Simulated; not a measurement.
**BAs: single points about a listed cell**

A set of self-consistent runs on BAs under further strains and shifts, other functionals, to map its energy surface near the listed cell.

Computed with an electronic-structure code (DFT PBEsol, scalar-relativistic, plane waves, PAW, unless a step's input says otherwise).

1 further run of the same task is left out (set aside as unsound or not needed).

**1. The structure to begin with**

Symmetry: F-43m, No. 216, cubic system. The conventional cell has a = 4.777 Å, b = 4.777 Å, c = 4.777 Å, α = 90.00°, β = 90.00°, γ = 90.00°. B (site symmetry -43m) is surrounded by 4 As at 2.07 Å. As (site symmetry -43m) is surrounded by 4 B at 2.07 Å.

Coordinates:

```
CELL_PARAMETERS angstrom
0.00000 2.38850 2.38850
2.38850 0.00000 2.38850
2.38850 2.38850 0.00000
ATOMIC_POSITIONS crystal
B 0.00000 0.00000 0.00000
As 0.75000 0.75000 0.75000
```

The structure comes from the Crystallography Open Database.

**2. Functional and cell changed: PBE**

What differs from the listed cell: strain xx, yy, zz, yz, xz, xy = -2.5, -2.5, -2.5, +0.0, +0.0, +0.0 %.

input.yaml

```yaml
crystal:
  lattice:
    - [0.0, 2.32888304, 2.32888304]
    - [2.32888304, 0.0, 2.32888304]
    - [2.32888304, 2.32888304, 0.0]
  atoms:
    - { symbol: B, position: [0.0, 0.0, 0.0] }
    - { symbol: As, position: [0.75, 0.75, 0.75] }
basis:
  ecutwfc: 420
kpoints:
  mp_grid: { grid: [10, 10, 10] }
hamiltonian:
  xc: pbe
scf:
  occupations: { method: gaussian, width: 0.02 }
output:
  forces: true
  stress: true
  eigenvalues: true
```

Command:

```console
dft run input.yaml --threads 1 --pin off --max-ram 1331MiB --backend cpu --events-out ev --progress --plain --runs-dir out
```

The program printed (excerpt; [...] marks lines left out):

```text
Warning: RAYON_NUM_THREADS=1 ignored (pool sized by the plan → 1); use --threads N
[...]
Pseudopotentials: kind: paw
Pseudopotential: B, paw, valence charge 3, recommended cutoff 420 eV (normal), B.paw
Pseudopotential: As, paw, valence charge 15, recommended cutoff 420 eV (normal), As.paw
Functional definition: PBE
[...]
Crystal: 2 atoms, lattice volume = 25.262 Å³
Basis set: ecut = 420 eV, 531 PW (Γ), exchange–correlation on 48×48×48 points (8 copies of the dense FFT grid, shifted against one another)
Bands: 13, of which v1, the nominal top of the filled ones, is band 9 counted from 1 (8 counted from 0)
Symmetry: 24 space group operations
Space group: F-43m (ITA 216), of the structure as read, at distance tolerance 2.9e-5 Å
k-points: 47 of 1000 (time reversal used)
[...]
SCF iter   1: F=—  HF=-5011.992117 eV  |F-HF|=—  |Δ(HF+E_count)|=         —  Δρ=1.08e-3  dr2=2.32e-4  ethr=1.77e-3  ⟨swp⟩=6.0  Hψ=3447  notcnv=0
[...]
SCF iter   6: F=-5011.992418 eV  HF=-5011.992418 eV  |F-HF|=3.48e-8  |Δ(HF+E_count)|=   1.57e-7  Δρ=1.14e-5  dr2=1.91e-8  ethr=5.56e-10  ⟨swp⟩=5.0  Hψ=2809  notcnv=0
[...]
SCF converged after 6 iterations
Free energy (F): -5011.992418 eV
[...]
E sigma→0 (E₀):  -5011.992418 eV
Fermi energy:    12.930492 eV
[...]
--- Forces (eV/Å), atoms counted from 1 ---
  atom   1  B     -0.00000000     0.00000000    -0.00000000
  atom   2  As    -0.00000000     0.00000000     0.00000000
[...]
--- Stress (GPa, compression-positive) ---
       15.365370      -0.000000      -0.000000
        0.000000      15.365370       0.000000
       -0.000000       0.000000      15.365370
  P = ⅓ Tr σ = 15.3654 GPa (153.654 kbar)
--- Band table (eV; the first three rows and the last of 47) ---
  k-point 0: bands = ["-23.5444", "-23.5444", "-23.5444", "-23.5149", "-23.5149", "-3.7404", "12.3783", "12.3783", "12.3783", "15.7592", "15.7592", "15.7592", "18.0347"]
[...]
```

Run time: 6.4 s. Hardware: 1 thread of an x86-64 CPU, shared host; peak memory 0.31 GiB.

**3. Functional and cell changed: r2SCAN**

The change: strain xx, yy, zz, yz, xz, xy = +2.9, +2.9, +2.9, +0.0, +0.0, +0.0 %.

input.yaml

```yaml
crystal:
  lattice:
    - [0.0, 2.458029235, 2.458029235]
    - [2.458029235, 0.0, 2.458029235]
    - [2.458029235, 2.458029235, 0.0]
  atoms:
    - { symbol: B, position: [0.0, 0.0, 0.0] }
    - { symbol: As, position: [0.75, 0.75, 0.75] }
basis:
  ecutwfc: 500
kpoints:
  mp_grid: { grid: [10, 10, 10] }
hamiltonian:
  xc: r2scan
scf:
  occupations: { method: gaussian, width: 0.02 }
output:
  forces: true
  stress: true
  eigenvalues: true
```

Command:

```console
dft run input.yaml --threads 1 --pin off --max-ram 1331MiB --backend cpu --events-out ev --progress --plain --runs-dir out
```

The program printed (excerpt; [...] marks lines left out):

```text
Warning: RAYON_NUM_THREADS=1 ignored (pool sized by the plan → 1); use --threads N
[...]
[... 1 set-up line as earlier in the session ...]
Pseudopotential: B, paw, valence charge 3, recommended cutoff 500 eV (meta_gga), B.paw
Pseudopotential: As, paw, valence charge 15, recommended cutoff 500 eV (meta_gga), As.paw
Functional definition: r2SCAN
[...]
Crystal: 2 atoms, lattice volume = 29.702 Å³
Basis set: ecut = 500 eV, 749 PW (Γ), exchange–correlation on 108×108×108 points (64 copies of the dense FFT grid, shifted against one another)
Bands: 13, of which v1, the nominal top of the filled ones, is band 9 counted from 1 (8 counted from 0)
[... 1 set-up line as earlier in the session ...]
Space group: F-43m (ITA 216), of the structure as read, at distance tolerance 3.1e-5 Å
k-points: 47 of 1000 (time reversal used)
[...]
SCF iter   1: F=—  HF=-5021.246470 eV  |F-HF|=—  |Δ(HF+E_count)|=         —  Δρ=5.68e-3  dr2=1.14e-2  dr2_τ=7.34e-2  ethr=1.77e-3  ⟨swp⟩=6.0  Hψ=3410  notcnv=0
[...]
SCF iter   6: F=-5021.265662 eV  HF=-5021.265662 eV  |F-HF|=5.64e-9  |Δ(HF+E_count)|=   2.43e-8  Δρ=7.92e-6  dr2=8.78e-9  dr2_τ=2.26e-10  ethr=2.75e-10  ⟨swp⟩=5.0  Hψ=2516  notcnv=0
[...]
SCF converged after 6 iterations
Free energy (F): -5021.265662 eV
[...]
E sigma→0 (E₀):  -5021.265662 eV
Fermi energy:    10.429175 eV
[...]
--- Forces (eV/Å), atoms counted from 1 ---
  atom   1  B     -0.00000000     0.00000000     0.00000000
  atom   2  As    -0.00000000     0.00000000     0.00000000
[...]
--- Stress (GPa, compression-positive) ---
       -9.742228      -0.000000       0.000000
       -0.000000      -9.742228       0.000000
       -0.000000       0.000000      -9.742228
  P = ⅓ Tr σ = -9.7422 GPa (-97.422 kbar)
--- Band table (eV; the first three rows and the last of 47) ---
  k-point 0: bands = ["-26.8015", "-26.8015", "-26.8015", "-26.7797", "-26.7797", "-5.6737", "9.7023", "9.7023", "9.7023", "13.0510", "13.0510", "13.0510", "13.7063"]
[...]
```

Run time: 17 s. Hardware: 1 thread of an x86-64 CPU, shared host; peak memory 0.4 GiB.

**4. A distortion of lower symmetry**

The change: strain xx, yy, zz, yz, xz, xy = -2.8, -2.8, -2.8, +2.0, +2.0, -2.0 %; atoms moved by 0.06 Å root mean square, at most 0.06 Å.

input.yaml

```yaml
crystal:
  lattice:
    - [0.0, 2.36991747, 2.36991747]
    - [2.36991747, 0.0, 2.36991747]
    - [2.27437747, 2.27437747, 0.09554]
  atoms:
    - { symbol: B, position: [-0.0072516257, -0.0072516257, 0.0217548772] }
    - { symbol: As, position: [0.7572516257, 0.7572516257, 0.7282451228] }
basis:
  ecutwfc: 420
kpoints:
  mp_grid: { grid: [10, 10, 10] }
hamiltonian:
  xc: pbesol
scf:
  occupations: { method: gaussian, width: 0.02 }
output:
  forces: true
  stress: true
  eigenvalues: true
  populations: true
```

Command:

```console
dft run input.yaml --threads 1 --pin off --max-ram 1331MiB --backend cpu --events-out ev --progress --plain --runs-dir out
```

The program printed (excerpt; [...] marks lines left out):

```text
Warning: RAYON_NUM_THREADS=1 ignored (pool sized by the plan → 1); use --threads N
[...]
[... 3 set-up lines as earlier in the session ...]
Functional definition: PBEsol
[...]
Crystal: 2 atoms, lattice volume = 25.012 Å³
Basis set: ecut = 420 eV, 513 PW (Γ), exchange–correlation on 48×48×48 points (8 copies of the dense FFT grid, shifted against one another)
Bands: 13, of which v1, the nominal top of the filled ones, is band 9 counted from 1 (8 counted from 0)
Symmetry: 6 space group operations
Space group: R3m (ITA 160), of the structure as read, at distance tolerance 2.9e-5 Å
k-points: 116 of 1000 (time reversal used)
[...]
SCF iter   1: F=—  HF=-4965.314943 eV  |F-HF|=—  |Δ(HF+E_count)|=         —  Δρ=4.66e-3  dr2=6.61e-3  ethr=1.77e-3  ⟨swp⟩=6.0  Hψ=8585  notcnv=0
[...]
SCF iter   6: F=-4965.312828 eV  HF=-4965.312828 eV  |F-HF|=4.18e-9  |Δ(HF+E_count)|=   2.43e-7  Δρ=6.57e-6  dr2=5.03e-9  ethr=5.56e-10  ⟨swp⟩=5.0  Hψ=6767  notcnv=0
[...]
SCF converged after 6 iterations
Free energy (F): -4965.312828 eV
[...]
E sigma→0 (E₀):  -4965.312828 eV
Fermi energy:    13.147101 eV
[...]
--- Forces (eV/Å), atoms counted from 1 ---
  atom   1  B     -2.47768515    -2.47768515     2.47768515
  atom   2  As     2.47768830     2.47768830    -2.47768830
[...]
--- Stress (GPa, compression-positive) ---
       18.279587      17.344148     -17.344148
       17.344148      18.279587     -17.344148
      -17.344148     -17.344148      18.279587
  P = ⅓ Tr σ = 18.2796 GPa (182.796 kbar)
--- Band table (eV; the first three rows and the last of 116) ---
  k-point 0: bands = ["-23.5530", "-23.5357", "-23.5357", "-23.5060", "-23.5060", "-3.8669", "11.5723", "12.8786", "12.8786", "14.9118", "14.9118", "16.6167", "19.2137"]
[...]
--- Löwdin populations: 2 sites ---
  site symbol       q [e]
     0      B      3.6426
     1     As     14.3164
  spilling = 0.002277 (of n_electrons = 18.000000)
```

It took 12 s on 1 thread of an x86-64 CPU, shared host; peak memory 0.35 GiB.

By site:

```
atom  Löwdin electrons
  B1              3.64
 As2             14.32
```

**5. A distortion that keeps the symmetry**

The change: strain xx, yy, zz, yz, xz, xy = +3.9, +3.9, +3.9, +0.0, +0.0, +0.0 %.

input.yaml

```yaml
crystal:
  lattice:
    - [0.0, 2.48141265, 2.48141265]
    - [2.48141265, 0.0, 2.48141265]
    - [2.48141265, 2.48141265, 0.0]
  atoms:
    - { symbol: B, position: [0.0, 0.0, 0.0] }
    - { symbol: As, position: [0.75, 0.75, 0.75] }
basis:
  ecutwfc: 420
kpoints:
  mp_grid: { grid: [10, 10, 10] }
hamiltonian:
  xc: pbesol
scf:
  occupations: { method: gaussian, width: 0.02 }
output:
  forces: true
  stress: true
  eigenvalues: true
```

Command:

```console
dft run input.yaml --threads 1 --pin off --max-ram 1331MiB --backend cpu --events-out ev --progress --plain --runs-dir out
```

The program printed (excerpt; [...] marks lines left out):

```text
Warning: RAYON_NUM_THREADS=1 ignored (pool sized by the plan → 1); use --threads N
[...]
[... 4 set-up lines as earlier in the session ...]
[...]
Crystal: 2 atoms, lattice volume = 30.558 Å³
Basis set: ecut = 420 eV, 609 PW (Γ), exchange–correlation on 48×48×48 points (8 copies of the dense FFT grid, shifted against one another)
Bands: 13, of which v1, the nominal top of the filled ones, is band 9 counted from 1 (8 counted from 0)
[... 2 set-up lines as earlier in the session ...]
k-points: 47 of 1000 (time reversal used)
[...]
SCF iter   1: F=—  HF=-4965.612289 eV  |F-HF|=—  |Δ(HF+E_count)|=         —  Δρ=4.35e-3  dr2=8.77e-3  ethr=1.77e-3  ⟨swp⟩=6.0  Hψ=3405  notcnv=0
[...]
SCF iter   6: F=-4965.609692 eV  HF=-4965.609692 eV  |F-HF|=8.62e-10  |Δ(HF+E_count)|=   2.69e-7  Δρ=2.85e-6  dr2=1.58e-9  ethr=5.56e-10  ⟨swp⟩=5.0  Hψ=2593  notcnv=0
[...]
SCF converged after 6 iterations
Free energy (F): -4965.609692 eV
[...]
E sigma→0 (E₀):  -4965.609692 eV
Fermi energy:    9.894328 eV
[...]
--- Forces (eV/Å), atoms counted from 1 ---
  atom   1  B     -0.00000000     0.00000000    -0.00000000
  atom   2  As     0.00000000     0.00000000     0.00000000
[...]
--- Stress (GPa, compression-positive) ---
      -13.164343       0.000000      -0.000000
       -0.000000     -13.164343       0.000000
       -0.000000       0.000000     -13.164343
  P = ⅓ Tr σ = -13.1643 GPa (-131.643 kbar)
--- Band table (eV; the first three rows and the last of 47) ---
  k-point 0: bands = ["-26.3889", "-26.3889", "-26.3889", "-26.3742", "-26.3742", "-5.1450", "9.2992", "9.2992", "9.2992", "12.4090", "12.4090", "12.4090", "12.5652"]
[...]
```

Wall time 6.3 s (1 thread of an x86-64 CPU, shared host); peak memory 0.32 GiB.

**6. Summary of results**

| step | case | energy (meV/atom) | pressure (GPa) | largest force (eV/Å) | gap on the mesh (eV) |
| --- | --- | --- | --- | --- | --- |
| 2 | functional and cell changed: PBE | n/a | 15.4 | 0.00 | 1.10 |
| 3 | functional and cell changed: r2SCAN | n/a | -9.7 | 0.00 | 1.45 |
| 4 | a distortion of lower symmetry | +0.0 | 18.3 | 4.29 | 0.54 |
| 5 | a distortion that keeps the symmetry | -148.4 | -13.2 | 0.00 | 1.19 |

Energies are counted from step 4, with the smearing taken to zero. Other atoms or functionals have another zero of energy (n/a). 

In words: Among the distorted cells of the listed formula and level the largest force, 4.29 eV/Å, comes in step 4, shared by 2 atoms. Among the distorted cells of the listed formula and level the gap runs from 0.54 eV to 1.19 eV.

These are semilocal Kohn-Sham gaps, which aren't the measured quantity. Such gaps usually fall short of the measured ones.
